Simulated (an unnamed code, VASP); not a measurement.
# CuSn24O48 (start site: Cu_i (void)): VASP beside the unnamed code, part 2 of 2

Wanted: the spread between two codes on one cell, functional and k mesh. Of the first pair: The structure shown is the start of the unnamed-code relaxation below; VASP solves that cell, so the two are compared at the walk's first step.

VASP 6.6.1 and the unnamed code.

So far. Step 4 (Comparison): The forces differ by 34 meV/Å r.m.s., which is 3.9 % of the r.m.s. force of 0.866 eV/Å (both taken over all components). Moments aren't recorded for both runs of this pair, so they may hold unlike magnetic states.

**5. The unnamed code: relaxation, r2SCAN**

This run makes the geometry at which the two programs are then compared.

The structure compared here is the end of the unnamed-code relaxation.

This is the run of step 2 again, met here at its other cell.

**6. VASP: single point, r2SCAN, relaxed atoms in a fixed cell, pair 2**

The same cell, functional and mesh now go to VASP, with its own data sets.

Contents of INCAR:

```
SYSTEM = CuSn24O48
PREC = Accurate
ENCUT = 580
EDIFF = 1E-06
NELM = 200
ISMEAR = 0
SIGMA = 0.01
LREAL = Auto
ALGO = Normal
METAGGA = R2SCAN
LASPH = .TRUE.
NBANDS = 368
ISPIN = 2
MAGMOM = 0.01 0.01 0.01 0.01 0.01 0.01 0.01 0.01 0.01 0.01 0.01 0.01 0.01 0.01 0.01 0.01 0.01 0.01 0.01 0.01 0.01 0.01 0.01 0.01 0.01 0.01 0.01 0.01 0.01 0.01 0.01 0.01 0.01 0.01 0.01 0.01 0.01 0.01 0.01 0.01 0.01 0.01 0.01 0.01 0.01 0.01 0.01 0.01 0.01 0.01 0.01 0.01 0.01 0.01 0.01 0.01 0.01 0.01 0.01 0.01 0.01 0.01 0.01 0.01 0.01 0.01 0.01 0.01 0.01 0.01 0.01 0.01 -0
LMAXMIX = 4
LORBIT = 11
LWAVE = .FALSE.
LCHARG = .FALSE.
ISIF = 2
ISYM = 0
NUPDOWN = 1
GGA_COMPAT = .FALSE.
LMIXTAU = .TRUE.
```

Contents of POSCAR:

```
CuSn24O48
1.0
    9.5155030800      0.0000000000      0.0000000000
    0.0000000000      9.5155030800      0.0000000000
    0.0000000000      0.0000000000      9.6020443800
Sn O Cu
24 48 1
Direct
    0.2479872450      0.2483701234      0.1669563060
    0.0000950763      0.9986942204      0.0006284676
    0.2511788665      0.2509814071      0.4985075663
    0.9977371316      0.0014404804      0.3322407962
    0.2640384443      0.2516958254      0.8364840144
    0.0005821897      0.9853751070      0.6629008432
    0.2485395707      0.7501211972      0.1667462434
    0.9986686845      0.5014858404      0.0006477067
    0.2528161341      0.7507991167      0.4974347402
    0.0010462857      0.4987471383      0.3322585057
    0.2511218316      0.7502330748      0.8339043886
    0.9980688718      0.5147602437      0.6629503470
    0.7508130951      0.2518804831      0.1670104286
    0.5000413631      0.9966593389      0.0018071155
    0.7475980667      0.2492775675      0.4986057689
    0.4994288086      0.0008606093      0.3324402459
    0.7347216322      0.2485463982      0.8365030617
    0.4994495605      0.9983152434      0.6653961605
    0.7502451938      0.7500280020      0.1667985771
    0.4986838151      0.5035246836      0.0018312690
    0.7459130006      0.7493428663      0.4974708107
    0.4993471949      0.4993526637      0.3324701384
    0.7476030365      0.7499146034      0.8339918600
    0.4992488586      0.5018936007      0.6654190044
    0.0956938491      0.4014485984      0.1652564735
    0.4006408361      0.0957619816      0.1662136369
    0.1529410500      0.1539234782      0.9963091812
    0.3495924964      0.3479687728      0.0043505671
    0.0957068152      0.4037733002      0.5025906743
    0.4035013156      0.0977564580      0.4992768046
    0.1508363907      0.1537039762      0.3339775889
    0.3458616602      0.3475986484      0.3321633509
    0.1054631011      0.4118195643      0.8334731620
    0.4085259649      0.0969041066      0.8342623541
    0.1619409849      0.1436058451      0.6656677599
    0.3479782061      0.3477119608      0.6657123338
    0.0968554209      0.9037813916      0.1670271551
    0.4017875338      0.5982676733      0.1673689388
    0.1516605061      0.6540551848      0.9998238464
    0.3465008863      0.8469513086      0.0002610754
    0.0971576243      0.8999562828      0.4951961071
    0.4025449885      0.5971869479      0.4991212414
    0.1535371585      0.6514550555      0.3328976613
    0.3474918404      0.8477682268      0.3319789039
    0.0967716413      0.9015839432      0.8336114724
    0.4015593225      0.5973897791      0.8329738393
    0.1525398225      0.6592824729      0.6648837842
    0.3467012673      0.8479406736      0.6664046527
    0.5981312700      0.4044419484      0.1662655478
    0.9031310381      0.0987832588      0.1652562787
    0.6491182649      0.1522120506      0.0042112128
    0.8458830303      0.3462256295      0.9966073763
    0.5952964787      0.4024414423      0.4993506777
    0.9029056392      0.0963237667      0.5025121491
    0.6528940857      0.1526361455      0.3319507599
    0.8479660674      0.3464436926      0.3343396823
    0.5901962984      0.4032627995      0.8343145176
    0.8930122459      0.0882613528      0.8337058114
    0.6507686315      0.1524778624      0.6654925564
    0.8370023592      0.3564392234      0.6662429260
    0.5970213828      0.9019548679      0.1673715422
    0.9019113364      0.5963729993      0.1670593915
    0.6522493280      0.6532167418      0.0000863753
    0.8470854404      0.8461620793      0.0001346742
    0.5961818741      0.9029375979      0.4991330967
    0.9015115347      0.6001456671      0.4952014053
    0.6512938692      0.6524151059      0.3318131807
    0.8451791418      0.8487528504      0.3331553216
    0.5972292222      0.9028372958      0.8329756003
    0.9019864387      0.5986532736      0.8337186165
    0.6520444198      0.6522445485      0.6662409996
    0.8461315214      0.8408736749      0.6651532984
    0.9995533127      0.2496519845      0.7465258441
```

Contents of KPOINTS:

```
Points of the shifted mesh
1
Reciprocal
 0.2500000000  0.2500000000  0.2500000000 1
```

PAW data sets: Sn_d, O and Cu (PBE family, release 64).

The run is started by

```bash
export OMP_NUM_THREADS=3
mpirun -np 1 vasp_std
```

The program printed:

```text
[banner, memory and clock lines left out]
running    1 mpi-ranks, on    1 nodes
[...]
Offloading initialized ...    1 GPUs detected
[...]
[... a notice as in an earlier step ...]

 LDA part: xc-table for (None), standard interpolation
 POSCAR, INCAR and KPOINTS ok, starting setup
[...]
entering main loop
       N       E                     dE             d eps       ncg     rms          rms(c)
DAV:   1     0.148664566213E+05    0.14866E+05   -0.25604E+05  1472   0.301E+03
DAV:   2     0.283971974923E+04   -0.12027E+05   -0.11551E+05  1472   0.963E+02
DAV:   3    -0.691337223463E+03   -0.35311E+04   -0.33286E+04  1512   0.387E+02
DAV:   4    -0.121883784494E+04   -0.52750E+03   -0.51528E+03  1736   0.154E+02
[...]
DAV:  17    -0.102307002323E+04   -0.18124E-04   -0.16787E-05  1848   0.269E-02    0.689E-03
DAV:  18    -0.102307002472E+04   -0.14850E-05   -0.75063E-06  1368   0.143E-02    0.314E-03
DAV:  19    -0.102307002402E+04    0.69978E-06   -0.17086E-06   928   0.411E-03
   1 F= -.10230700E+04 E0= -.10230700E+04  d E =-.286009E-14  mag=     1.0000
```

From OUTCAR (step 6):

```text
  FREE ENERGIE OF THE ION-ELECTRON SYSTEM (eV)
  ---------------------------------------------------
  free  energy   TOTEN  =     -1023.0700240175 eV

  energy  without entropy=    -1023.0700240175  energy(sigma->0) =    -1023.07002402

 magnetization (x)
# of ion       s       p       d       tot
------------------------------------------
    1        0.019   0.001   0.000   0.020
    2        0.019   0.002  -0.000   0.021
    3        0.022   0.001   0.000   0.023
    4        0.017   0.002  -0.000   0.019
    5        0.027   0.001   0.000   0.028
    6        0.024   0.003  -0.000   0.027
    7        0.016   0.001   0.000   0.017
    8        0.019   0.002  -0.000   0.021
    9        0.017   0.000   0.000   0.018
   10        0.017   0.002  -0.000   0.019
   11        0.018   0.001   0.000   0.019
   12        0.024   0.003  -0.000   0.026
   13        0.019   0.001   0.000   0.020
[...]
--------------------------------------------------
tot          0.650   0.229  -0.001   0.878
```

The run ends at a pressure of 4.97 GPa, with forces up to 0.054 eV/Å.

**7. Comparison**

What differs besides the data sets and the points named for the pairs above, as far as they apply: the data sets hold 643 valence electrons in the unnamed code (on its PAW soft_1 files) and 635 in VASP. Total energies have different zeros and are not compared.

Compared:

```tsv
quantity	unnamed code	VASP	difference
total moment, fixed by the input (μB)	1.00	1.00	0.00
```

The largest component of a force difference here is 44 meV/Å.

**8. Outcome**

```json
{
  "r.m.s. force difference (single point, r2SCAN, start cell, pair 1)": "3.9 % of the r.m.s. force",
  "r.m.s. force difference (single point, r2SCAN, relaxed atoms in a fixed cell, pair 2)": "16 meV/Å"
}
```

What this shows: The r.m.s. force difference is 16 meV/Å (single point, r2SCAN, relaxed atoms in a fixed cell, pair 2), beyond the 12 meV/Å picked in this series as the mark of a large difference. The data sets hold unlike numbers of valence electrons (643 in the unnamed code and 635 in VASP), so part of the differences may come from the potentials. What causes the difference of the single point, r2SCAN, start cell, pair 1 pair stays open here. What causes the difference of the single point, r2SCAN, relaxed atoms in a fixed cell, pair 2 pair stays open here. Such differences can come from data sets, numerical settings and the points named under the comparisons, not from the functional's error against experiment.

[Lines on the potential files, build, host, timing and source positions are cut from VASP's logs without a mark.]

[Logs are printed without paths, hosts, clocks, repeated set-up lines and the standing remarks that a program may print on its own settings, such as how far it seeks lower states.]

[Hosts, paths, dates, database ids (printed as entryN), source tags and the programs' standing remarks are cut or masked in the printed files.]

[VASP runs that did not converge can be left out without a line of their own.]
